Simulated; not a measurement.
**FeO: the effect of fixed moment**

FeO:

```
CELL_PARAMETERS angstrom
-1.60210 1.60210 2.08339
1.60210 -1.60210 2.08339
1.60210 1.60210 -2.08339
ATOMIC_POSITIONS crystal
Fe 0.00000 0.00000 0.00000
O 0.50000 0.50000 0.00000
```

The cell comes from a database or a generator and needn't be the stable form of this composition.

Alike in all runs:

```yaml
Program: an electronic-structure code
Task: single point
Functional: PBEsol
Potentials_or_basis: built-in PAW
Cutoff: "420 eV (not typed: the program's choice for these potentials)"
k_mesh: 10 × 10 × 10
Occupations: fermi-dirac, width 0.05 eV
```

```csv
fixed moment,spin,starting moments,energy over the lowest run (meV/atom),pressure (GPa)
0,"collinear spin, program default start",-,790.2,-37.1
0.8,"collinear spin, ferromagnetic start","[0.8, 0.0] μB",696.5,-33.9
1.5,"collinear spin, ferromagnetic start","[1.5, 0.0] μB",585.4,-34.3
2.2,"collinear spin, ferromagnetic start","[2.2, 0.0] μB",402.6,-31.1
3,"collinear spin, ferromagnetic start","[3.0, 0.0] μB",?,?
3.8,"collinear spin, ferromagnetic start","[3.8, 0.0] μB",0.0,-18.4
4.5,"collinear spin, ferromagnetic start","[4.5, 0.0] μB",337.4,-6.3
6,"collinear spin, ferromagnetic start","[6.0, 0.0] μB",2608.8,32.7
```

**Question.** What does the run with fixed moment 3 give?

**Answer.** Energy over the lowest run 182.2 meV/atom; pressure -25.5 GPa.

Worked out: The energy over the lowest run follows no smooth curve through the other rows. A parabola through the other rows of the pressure, of slope 10.8 GPa per unit of fixed moment there, gives -26.1 GPa, against the run's -25.5.

Caveats: the total moment is fixed, so each spin has its own Fermi level; the PAW data sets come from PBE, with cores solved anew for the run's functional, which leaves a small shift of forces and pressure; the thresholds are loose for stress; a cell with one magnetic atom can't hold antiferromagnetic order, which such compounds often take (some runs); the pressure on the cell as given is tens of GPa (some runs).

Timing: 8 timed runs behind this (PBEsol single point; inputs of 2 atoms) needed 2.1 to 10 s of wall time each (median 4.5 s), on 2 threads of Arm Neoverse V1. Launch command: `dft run input.yaml --threads 2 --pin off --max-ram 5632MiB --backend cpu --events-out ev --progress --plain --runs-dir out`. The hosts were shared, and the program was a development build.
